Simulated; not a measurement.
**NaYB₄H₁₆: field gradients at two levels of theory**

Cell: a computed structure from the Materials Project (it need not be an observed phase).

Space group C222_1 (No. 20); a = 8.6757, b = 12.3099, c = 9.2174 Å.

| site | Wyckoff | site symmetry | x | y | z |
| --- | --- | --- | --- | --- | --- |
| Na | 4a | 2.. | 0.0615 | 0.0000 | 0.0000 |
| Y | 4b | .2. | 0.5000 | 0.8476 | 0.7500 |
| B5 | 8c | 1 | 0.5017 | 0.2694 | 0.0322 |
| B9 | 8c | 1 | 0.2644 | 0.0368 | 0.2498 |
| H13 | 8c | 1 | 0.4994 | 0.3242 | 0.9240 |
| H17 | 8c | 1 | 0.5314 | 0.1741 | 0.0002 |
| H21 | 8c | 1 | 0.3755 | 0.2709 | 0.0955 |
| H25 | 8c | 1 | 0.3986 | 0.2991 | 0.3793 |
| H29 | 8c | 1 | 0.1480 | 0.9832 | 0.2551 |
| H33 | 8c | 1 | 0.2368 | 0.1335 | 0.2751 |
| H37 | 8c | 1 | 0.3272 | 0.0316 | 0.1288 |
| H41 | 8c | 1 | 0.3593 | 0.0038 | 0.3397 |

One atom of each set is listed; the run and its k-mesh use a cell of 44 atoms with edges of 7.53, 7.53, 9.22 Å.

First run. The numbers come from a DFT calculation (PBE, plane waves and PAW, scalar-relativistic, 420 eV cutoff, Γ-centred 4×4×3 k-points, Fermi–Dirac smearing 0.02 eV).

| site | V_zz (10²¹ V/m²) | η |
| --- | --- | --- |
| Na | -0.64 | 0.72 |
| Y | -1.07 | 0.29 |
| B5 | -0.66 | 0.22 |
| B9 | -0.51 | 0.35 |
| H13 | 1.94 | 0.07 |
| H17 | 1.62 | 0.18 |
| H21 | 1.56 | 0.20 |
| H25 | 1.53 | 0.23 |
| H29 | 1.92 | 0.07 |
| H33 | 1.59 | 0.21 |
| H37 | 1.56 | 0.21 |
| H41 | 1.61 | 0.18 |

Second run. The same atoms and settings, except that the functional is r2SCAN and the cutoff is 500 eV.

(1) What does the second run give?

Results:

(1) 

```
site   V_zz     η  change of V_zz
  Na  -0.69  0.70           -0.05
   Y  -1.07  0.32            0.00
  B5  -0.70  0.22           -0.04
  B9  -0.54  0.33           -0.03
 H13   1.93  0.07           -0.01
 H17   1.61  0.18           -0.01
 H21   1.55  0.21           -0.01
 H25   1.52  0.24           -0.01
 H29   1.91  0.07           -0.01
 H33   1.59  0.21            0.00
 H37   1.55  0.22           -0.01
 H41   1.61  0.19            0.00
```

The largest change of V_zz is on Na, from -0.64 to -0.69. In per cent, |V_zz| changes by +8 on Na, 0 on Y, +6 on B, -1 to 0 on H (all sites that start above 0.5).

Without spin–orbit coupling (the program notes it for Y) the gradients can shift by some per cent, and by up to a factor of two, as the program warns. The lattice is static: at room temperature BH₄ may turn and average the couplings of its hydrogen.

Timing: of two timed runs behind this (inputs of 44 atoms), the shorter took 86 s of wall time and the longer 2.9 min, on one thread of Intel Xeon Platinum 8259CL (Skylake/Cascade Lake). Launch command: `dft run input.yaml --threads 1 --pin off --max-ram 2560MiB --backend cpu --events-out ev --progress --plain --runs-dir out`. The hosts were shared, and the program was a development build.
